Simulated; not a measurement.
Computed with an electronic-structure code, DFT PBE, scalar-relativistic, plane waves, PAW. All cells share a 420 eV cutoff and Γ-centred k meshes spaced at most about 0.3 Å⁻¹ (about 0.25 or finer for metals, 2π included). No spin polarisation.

Each guess is relaxed in cell and atoms at zero pressure, on a coarse mesh first where it starts far from rest and then on a converged one. The steps can't lower the symmetry of the start, but it can rise. Energies are static (0 K, no zero-point motion).

This guess for Bi4Se3 isn't its lowest structure:

```cif
data_structure
_symmetry_space_group_name_H-M 'P6/mmm'
_symmetry_Int_Tables_number 191
_cell_length_a 5.9983
_cell_length_b 5.9983
_cell_length_c 8.0232
_cell_angle_alpha 90.000
_cell_angle_beta 90.000
_cell_angle_gamma 120.000
_cell_volume 249.99
loop_
_atom_site_label
_atom_site_type_symbol
_atom_site_symmetry_multiplicity
_atom_site_Wyckoff_symbol
_atom_site_fract_x
_atom_site_fract_y
_atom_site_fract_z
_atom_site_occupancy
Bi1 Bi 4 h 0.33333 0.66667 0.83264 1
Se1 Se 3 f 0.50000 0.00000 0.00000 1
```

Question: Where does the relaxation end?

Answer: P6/mmm at 35.7 Å³/atom → P6/mmm at 35.9 Å³/atom. Conventional cell: a = 5.480 Å, c = 9.670 Å. Around Bi lie 4 Bi at 3.16–3.24 Å and 3 Se at 3.59 Å; Se has 4 Se at 2.74 Å and 4 Bi at 3.59 Å.

```yaml
crystal:
  lattice:
    - [5.48017, 0.00000, 0.00000]
    - [-2.74009, 4.74597, 0.00000]
    - [0.00000, 0.00000, 9.67030]
  atoms:
    - { symbol: Bi, position: [0.33333, 0.66667, 0.66731] }
    - { symbol: Bi, position: [0.66667, 0.33333, 0.66731] }
    - { symbol: Bi, position: [0.66667, 0.33333, 0.33270] }
    - { symbol: Bi, position: [0.33333, 0.66667, 0.33270] }
    - { symbol: Se, position: [0.50000, 0.00000, 0.00000] }
    - { symbol: Se, position: [0.00000, 0.50000, 0.00000] }
    - { symbol: Se, position: [0.50000, 0.50000, 0.00000] }
```

Question: How far does this end lie above the lowest form of Bi4Se3 relaxed in the same way, and what is that form?

Answer: It lies 0.49 eV/atom above the lowest of the 4 forms computed, a structure that the Crystallography Open Database (COD) lists. Space group R-3m (No. 166), trigonal, a = 4.314 Å, c = 41.516 Å. Bi on its first site is surrounded by 3 Se at 2.92 Å and 3 Se at 3.11 Å; Bi on its second site has 3 Bi at 3.04 Å; Se on a site of symmetry -3m is surrounded by 6 Bi at 3.11 Å; around Se on a site of symmetry 3m lie 3 Bi at 2.92 Å. That form has 31.9 Å³/atom and no gap on its mesh, nor has the guess's end. Counting Se atoms around Bi (those within 1.25 times the shortest such distance or 1.15 times the sum of covalent radii; the shortest distance is added where it is long for a bond; a slash parts the counts of unlike sites), the guess's end has Bi 3 from 3.6 Å and the lowest form has Bi 3 from 3.6 Å/6.

Spin–orbit coupling, which can matter for Bi, is left out. Some structure types and database cells were kept out of the candidates from the start, so a known form may be missing.
